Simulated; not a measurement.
# AlP (F-43m): notebook, part 2 of 2

Earlier steps stand in the parts before.

## 8. Single point, RPBE+D3(BJ), 20.25 Å³/atom

File input.yaml:

```yaml
crystal:
  lattice:
    - [0.0, 2.7255, 2.7255]
    - [2.7255, 0.0, 2.7255]
    - [2.7255, 2.7255, 0.0]
  atoms:
    - { symbol: P, position: [0.75, 0.75, 0.75] }
    - { symbol: Al, position: [0.0, 0.0, 0.0] }
hamiltonian:
  xc: rpbe
  pseudopotentials: { kind: paw }
  dispersion: d3bj
kpoints:
  mp_grid: { grid: [8, 8, 8] }
scf:
  occupations: { method: cold, width: 0.05 }
output:
  forces: true
  stress: true
  eigenvalues: true
```

On the command line:

```
$ dft run input.yaml --threads 1 --pin off --max-ram 2560MiB --backend cpu --events-out ev --progress --plain --runs-dir out
```

It took 1.1 s on 1 thread of Arm Neoverse V2, shared host; peak memory 0.27 GiB.

Results (log left out):

- Free energy: -1303.0194 eV
- Pressure: -6.2 GPa
- Band gap on the k mesh: 1.65 eV, indirect (least direct gap 3.49 eV)

Caveat: the PAW data sets come from PBE, with cores solved anew for the run's functional, which leaves a small shift of forces and pressure.

## 9. Single point, RPBE+D3(BJ), 20.65 Å³/atom (volume scaled by 1.02)

input.yaml: that of step 8 with these lines changed.

```diff
@@ -2,5 +2,5 @@
   lattice:
-    - [0.0, 2.7255, 2.7255]
-    - [2.7255, 0.0, 2.7255]
-    - [2.7255, 2.7255, 0.0]
+    - [0.0, 2.7435501949, 2.7435501949]
+    - [2.7435501949, 0.0, 2.7435501949]
+    - [2.7435501949, 2.7435501949, 0.0]
   atoms:
```

Potentials or basis: built-in PAW.

On the command line:

```
$ dft run input.yaml --threads 1 --pin off --max-ram 2560MiB --backend cpu --events-out ev --progress --plain --runs-dir out
```

Run time: 1.1 s. Hardware: 1 thread of Arm Neoverse V2, shared host; peak memory 0.27 GiB.

It converged, with:

| Property | Result |
| --- | --- |
| Free energy | -1302.9844 eV |
| Pressure | -7.6 GPa |
| Band gap on the k mesh | 1.69 eV, indirect (least direct gap 3.32 eV) |

Caveat: the PAW data sets come from PBE, with cores solved anew for the run's functional, which leaves a small shift of forces and pressure.

## 10. Single point, RPBE+D3(BJ), 21.06 Å³/atom (volume scaled by 1.04)

input.yaml: that of step 9 with these lines changed.

```diff
@@ -2,5 +2,5 @@
   lattice:
-    - [0.0, 2.7435501949, 2.7435501949]
-    - [2.7435501949, 0.0, 2.7435501949]
-    - [2.7435501949, 2.7435501949, 0.0]
+    - [0.0, 2.7613659551, 2.7613659551]
+    - [2.7613659551, 0.0, 2.7613659551]
+    - [2.7613659551, 2.7613659551, 0.0]
   atoms:
```

On the command line:

```
$ dft run input.yaml --threads 1 --pin off --max-ram 2560MiB --backend cpu --events-out ev --progress --plain --runs-dir out
```

Wall time 1.2 s (1 thread of Arm Neoverse V2, shared host); peak memory 0.27 GiB.

The run converged. Its results:

```yaml
Free_energy: -1302.9427 eV
Pressure: -8.9 GPa
Band_gap_on_the_k_mesh: 1.73 eV, indirect (least direct gap 3.16 eV)
```

Caveat: the PAW data sets come from PBE, with cores solved anew for the run's functional, which leaves a small shift of forces and pressure.

## 11. Single point, RPBE+D3(BJ), 21.46 Å³/atom (volume scaled by 1.06)

input.yaml: that of step 10 with these lines changed.

```diff
@@ -2,5 +2,5 @@
   lattice:
-    - [0.0, 2.7613659551, 2.7613659551]
-    - [2.7613659551, 0.0, 2.7613659551]
-    - [2.7613659551, 2.7613659551, 0.0]
+    - [0.0, 2.7789547475, 2.7789547475]
+    - [2.7789547475, 0.0, 2.7789547475]
+    - [2.7789547475, 2.7789547475, 0.0]
   atoms:
```

On the command line:

```
$ dft run input.yaml --threads 1 --pin off --max-ram 2560MiB --backend cpu --events-out ev --progress --plain --runs-dir out
```

Run time: 1.2 s. Hardware: 1 thread of Arm Neoverse V2, shared host; peak memory 0.27 GiB.

Results (log left out):

| Property | Result |
| --- | --- |
| Free energy | -1302.8950 eV |
| Pressure | -10.0 GPa |
| Band gap on the k mesh | 1.77 eV, indirect (least direct gap 3.00 eV) |

Caveat: the PAW data sets come from PBE, with cores solved anew for the run's functional, which leaves a small shift of forces and pressure.

## 12. Equation of state, RPBE+D3(BJ)

Potentials or basis: built-in PAW.

This step only gathers the single runs of the series.

Results:

| Item | Value |
| --- | --- |
| Equilibrium volume | 18.83 Å³/atom (rough: see the caveat) |
| Bulk modulus | 99 GPa (rough) |

Energy against volume, from the lowest point:
```
volume (Å³/atom)  energy (meV/atom)
          19.031               0.00
          19.436               5.08
          19.841              14.75
          20.246              28.55
          20.651              46.06
          21.056              66.91
          21.461              90.74
```

Caveat: the potentials were made for another functional, which shifts forces and pressure; the minimum lies near or beyond the end of the volumes run.

## 13. For comparison

An earlier run on the cell as given: functional PBE; potentials or basis built-in PAW; cutoff 420 eV (not typed: the program's choice for these potentials); k mesh 8 × 8 × 8; occupations fermi-dirac, width 0.05 eV; no spin polarisation.

- Pressure: 2.7 GPa
- Band gap on the k mesh: 1.57 eV, indirect (least direct gap 3.35 eV)

## 14. Overview

```tsv
task	level	potentials or basis	cell	k mesh	cutoff (eV)	smearing	q mesh	points for each segment of the path	other keys	gap on the mesh (eV)	pressure (GPa)
projected density of states	LDA	SPMS NC	as given	8 × 8 × 8	463	fermi-dirac 0.05 eV	-	-	basis.ecutrho_ratio = 4; scf.eigensolver.kind = davidson; …	1.38	1.5
phonons	LDA+D3(BJ)	built-in PAW	as given	6 × 6 × 6	420	fixed	2 × 2 × 2	8	-	1.43	-
density of states	PBE0	NC	volume scaled by 0.8	6 × 6 × 6	599	fixed	-	-	-	2.41	35.1
equation of state	RPBE+D3(BJ)	built-in PAW	as given	8 × 8 × 8	420	cold 0.05 eV	-	-	-	-	-
single point	PBE	built-in PAW	as given	8 × 8 × 8	420	fermi-dirac 0.05 eV	-	-	-	1.57	2.7
```

Alike in all rows: no spin polarisation.

Caveats: the potentials were made for another functional, which shifts forces and pressure (some runs); the PAW data sets come from PBE, with cores solved anew for the run's functional, which leaves a small shift of forces and pressure (some runs); the dispersion damping was fitted for another functional or another form of the correction (some runs); the thresholds are loose for stress (some runs); the minimum lies near or beyond the end of the volumes run (some runs).

Absolute energies hang on the potentials; compare differences alone.

## 15. How close it comes

Step 3. Against the measured gap of AlP, 2.505 eV (indirect; 4.2 K; a printed reference work, data compilation), the calculated 1.43 eV is off by -1.07 eV. The value is that of LDA+D3(BJ) on a finite k mesh, which can miss the band edges, without temperature or zero-point motion. Semilocal functionals fall short of measured gaps as a rule. A measured high-frequency dielectric constant of AlP is 7.56 (a printed reference work, textbook); the calculated 8.34 misses it by +10.4 %.
